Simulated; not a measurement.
GaGeTe (R-3m)

Method: DFT PBEsol, scalar-relativistic, plane waves, PAW.

Cutoff 420 eV; k points 12×12×12 on the computed 6-atom cell (Γ-centred); Gaussian smearing, width 0.01 eV; no spin polarisation.

The structure is relaxed at this level of theory with its symmetry kept. Whether it is the stable form of this composition wasn't checked.

```
CELL_PARAMETERS angstrom
2.02484 1.16904 11.64390
-2.02484 1.16904 11.64390
0.00000 -2.33809 11.64390
ATOMIC_POSITIONS crystal
Ga 0.25226 0.25226 0.25226
Ga 0.74774 0.74774 0.74774
Ge 0.32188 0.32188 0.32188
Ge 0.67812 0.67812 0.67812
Te 0.11737 0.11737 0.11737
Te 0.88263 0.88263 0.88263
```

```
Space group                                                                                                                                 : R-3m (No. 166)
Volume per atom                                                                                                                             : 27.56 Å³
Formation energy from the elements' standard states (uncorrected)                                                                           : -0.210 eV/atom
Kohn–Sham band gap                                                                                                                          : 0.12 eV, direct at T
Löwdin character of the top 1 eV of the valence band                                                                                        : Te 5p 42 %, Ge 4p 40 %, Ga 4p 11 %
Löwdin character of the lowest 1 eV of the conduction band                                                                                  : Te 5p 25 %, Ga 4s 21 %, Ge 4p 18 %, Ga 4p 15 %, Ge 4s 12 %, unprojected 7 %
Electron masses at the edge by Cartesian direction of the standard setting (m_e; degenerate bands sorted by energy; no spin-orbit coupling) : x: 0.048; y: 0.048; z: 0.040
Hole masses at the edge by Cartesian direction of the standard setting (m_e; degenerate bands sorted by energy; no spin-orbit coupling)     : x: 0.69; y: 0.69; z: 0.028
Bader charges (e)                                                                                                                           : Ga (2 in the cell) 0.48, Ge (2 in the cell) -0.06, Te (2 in the cell) -0.43
```

Spin-orbit coupling is left out, which matters for the bands of heavy elements. Each cell of GaGeTe holds layers, and where no dispersion correction was added their binding is poorly described.

Cost: 3 runs of about 11 core-minutes in all, on Intel Xeon Platinum 8259CL (Skylake/Cascade Lake) (shared hosts).